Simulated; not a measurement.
Geometry optimisation: input, command and trajectory.

```yaml
crystal:
  lattice:
    - [0.0, 4.2505, 4.2505]
    - [4.2505, 0.0, 4.2505]
    - [4.2505, 4.2505, 0.0]
  atoms:
    - { symbol: K, position: [0.25, 0.25, 0.25] }
    - { symbol: K, position: [0.75, 0.75, 0.75] }
    - { symbol: Na, position: [0.5, 0.5, 0.5] }
    - { symbol: Mo, position: [0.0, 0.0, 0.0], spin: 1.85 }
    - { symbol: F, position: [0.76, 0.24, 0.24] }
    - { symbol: F, position: [0.24, 0.76, 0.24] }
    - { symbol: F, position: [0.24, 0.76, 0.76] }
    - { symbol: F, position: [0.76, 0.24, 0.76] }
    - { symbol: F, position: [0.24, 0.24, 0.76] }
    - { symbol: F, position: [0.76, 0.76, 0.24] }
basis:
  ecutwfc: 500
kpoints:
  mp_grid: { grid: [6, 6, 6] }
hamiltonian:
  xc: r2scan
scf:
  occupations: { method: gaussian, width: 0.02 }
output:
  forces: true
  stress: true
  eigenvalues: true
  populations: true
magnetization:
  spin_polarized: true
relax:
  adjacent_minimum: "off"
  f_tol: 0.005
  max_steps: 80
  cell: { stress_tol: 0.05 }
```

```bash
dft run input.yaml --threads 2 --pin off --max-ram 5120MiB --backend cpu --events-out ev --progress --plain --runs-dir out
```

Theory: DFT r2SCAN, scalar-relativistic, plane waves, PAW.

Of 4 frames 3 are shown, positions in Å and forces in eV/Å; the SCF threshold varies from step to step. Steps run on the plane waves of an earlier cell, with a Pulay correction in the pressure. The basis is chosen afresh for the last frame, the zero of the energies, and at times for earlier ones too; energy and pressure step there, also at an unchanged geometry.

```xyz
10
Lattice="0.0000 4.2505 4.2505 4.2505 0.0000 4.2505 4.2505 4.2505 0.0000" Properties=species:S:1:pos:R:3:forces:R:3 pbc="T T T" step=1 free_energy_over_end_meV_per_atom=0.36 pressure_GPa=0.03
K     2.1252    2.1252    2.1252    0.0000    0.0000    0.0000
K     6.3758    6.3758    6.3758    0.0000    0.0000    0.0000
Na    4.2505    4.2505    4.2505    0.0000    0.0000    0.0000
Mo    0.0000    0.0000    0.0000    0.0000    0.0000    0.0000
F     2.0402    4.2505    4.2505    0.1338    0.0000    0.0000
F     4.2505    2.0402    4.2505    0.0000    0.1338    0.0000
F     6.4608    4.2505    4.2505   -0.1338    0.0000    0.0000
F     4.2505    6.4608    4.2505    0.0000   -0.1338    0.0000
F     4.2505    4.2505    2.0402    0.0000    0.0000    0.1338
F     4.2505    4.2505    6.4608    0.0000    0.0000   -0.1338
10
Lattice="0.0000 4.2480 4.2480 4.2480 0.0000 4.2480 4.2480 4.2480 0.0000" Properties=species:S:1:pos:R:3:forces:R:3 pbc="T T T" step=2 free_energy_over_end_meV_per_atom=0.06 pressure_GPa=-0.17
K     2.1240    2.1240    2.1240    0.0000    0.0000    0.0000
K     6.3720    6.3720    6.3720    0.0000    0.0000    0.0000
Na    4.2480    4.2480    4.2480    0.0000    0.0000    0.0000
Mo    0.0000    0.0000    0.0000    0.0000    0.0000    0.0000
F     2.0445    4.2480    4.2480    0.0301    0.0000    0.0000
F     4.2480    2.0445    4.2480    0.0000    0.0301    0.0000
F     6.4515    4.2480    4.2480   -0.0301    0.0000    0.0000
F     4.2480    6.4515    4.2480    0.0000   -0.0301    0.0000
F     4.2480    4.2480    2.0445    0.0000    0.0000    0.0301
F     4.2480    4.2480    6.4515    0.0000    0.0000   -0.0301
10
Lattice="0.0000 4.2415 4.2415 4.2415 0.0000 4.2415 4.2415 4.2415 0.0000" Properties=species:S:1:pos:R:3:forces:R:3 pbc="T T T" step=4 free_energy_over_end_meV_per_atom=0.00 pressure_GPa=-0.03
K     2.1208    2.1208    2.1208    0.0000    0.0000    0.0000
K     6.3623    6.3623    6.3623    0.0000    0.0000    0.0000
Na    4.2415    4.2415    4.2415    0.0000    0.0000    0.0000
Mo    0.0000    0.0000    0.0000    0.0000    0.0000    0.0000
F     2.0448    4.2415    4.2415   -0.0027    0.0000    0.0000
F     4.2415    2.0448    4.2415    0.0000   -0.0027    0.0000
F     6.4382    4.2415    4.2415    0.0027    0.0000    0.0000
F     4.2415    6.4382    4.2415    0.0000    0.0027    0.0000
F     4.2415    4.2415    2.0448    0.0000    0.0000   -0.0027
F     4.2415    4.2415    6.4382    0.0000    0.0000    0.0027
```

The state reached may not be the lowest one.

The r2SCAN cell relaxation behind this (10 atoms in its input) took 3.2 min (wall time) on 2 threads (processor not recorded). The program was a development build.
